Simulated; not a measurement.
# A crystal of cell content CH4 at more than one level of theory

Plane-wave PAW calculations, scalar-relativistic unless spin-orbit coupling is named; Γ-centred meshes, relaxations with the symmetry kept. Pressure is positive in compression. No spin polarisation at the first level.

Plane waves to 420 eV, a k mesh through Γ of 6×6×6 on the computed 5-atom cell and Gaussian smearing (0.02 eV); no spin polarisation.

Structure relaxed with PBE+D3(BJ):

```yaml
crystal:
  lattice:
    - [-2.31025, 2.31025, 2.31025]
    - [2.31025, -2.31025, 2.31025]
    - [2.31025, 2.31025, -2.31025]
  atoms:
    - { symbol: H, position: [0.00000, 0.00000, 0.72634] }
    - { symbol: H, position: [0.72634, 0.00000, 0.00000] }
    - { symbol: H, position: [0.00000, 0.72634, 0.00000] }
    - { symbol: H, position: [0.27366, 0.27366, 0.27366] }
    - { symbol: C, position: [0.00000, 0.00000, 0.00000] }
```

Question: What changes with r2SCAN+D3(BJ) (relaxed anew)?

Answer:
```csv
level,cell,cutoff (eV),k mesh,primitive cell,V (Å³/atom),P (GPa; residual where relaxed),gap on mesh (eV)
PBE+D3(BJ),relaxed,420,6×6×6,"a = 4.00 Å, b = 4.00 Å, c = 4.00 Å, α = 109.47°, β = 109.47°, γ = 109.47°",9.9,0.00,7.82
r2SCAN+D3(BJ),relaxed,500,6×6×6,"a = 3.92 Å, b = 3.92 Å, c = 3.92 Å, α = 109.47°, β = 109.47°, γ = 109.47°",9.3,-0.02,8.50
```

The D3 damping used with r2SCAN was fitted together with a three-body term that is left out here.

Cost: 2 runs of about 0.27 core-minutes in all, on Arm Neoverse V1 (shared hosts).